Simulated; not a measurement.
## Structures of NbSn2: which is lowest?

Plane-wave DFT with scalar-relativistic PAW potentials, cutoff 420 eV, Γ-centred meshes chosen by cell and gap, Gaussian smearing with energies taken to zero width. Every cell was relaxed (cell and atoms) in a run of its own, within the symmetry of its start. Functional: PBE.

Relaxed structures (starts from databases or built by putting these elements on another compound's sites):
A. P6/mmm, 3 atoms in the computed cell, a = 5.136 Å, c = 2.921 Å; sites (symmetry × multiplicity) Nb 6/mmm × 1, Sn -6m2 × 2; start: built
B. Fm-3m, 3 atoms in the computed cell, a = 6.758 Å; sites (symmetry × multiplicity) Nb m-3m × 4, Sn -43m × 8; start: built
C. P4/nmm, 6 atoms in the computed cell, a = 3.980 Å, c = 8.482 Å; sites (symmetry × multiplicity) Nb 4mm × 2, Sn -4m2 × 2 + 4mm × 2; start: built
D. Fddd, 12 atoms in the computed cell, a = 5.716 Å, b = 9.925 Å, c = 19.307 Å; sites (symmetry × multiplicity) Nb ..2 × 16, Sn ..2 × 16 + .2. × 16; start: database

Problem. Rank them by energy. Could pressure change the order?

Solution.
| structure | group | E − E(lowest) (meV/atom) | V (Å³/atom) | gap on mesh (eV) |
| --- | --- | --- | --- | --- |
| D | Fddd | 0.0 | 22.82 | 0.00 |
| C | P4/nmm | 184 | 22.40 | 0.00 |
| A | P6/mmm | 449 | 22.24 | 0.00 |
| B | Fm-3m | 553 | 25.72 | 0.00 |

D is lowest, 184 meV/atom under C. The two lowest differ in volume by under 3 %, too little for a first-order estimate of what pressure does to that pair (other pairs aren't weighed here); with rigid cells even 3 % in favour of the higher one would need about 43 GPa. Other structures may lie lower than all of these, and vibrations aren't counted.

Run times: 4 timed runs behind this (PBE cell relaxation; inputs of 3 to 12 atoms) took 37 s to 5.9 min of wall time each, on 1 to 4 threads of Arm Neoverse V1. Launch command of the longest: `dft run input.yaml --threads 4 --pin off --max-ram 10240MiB --backend cpu --events-out ev --progress --plain --runs-dir out`. The hosts were shared, so the times are rough. The program was a development build.
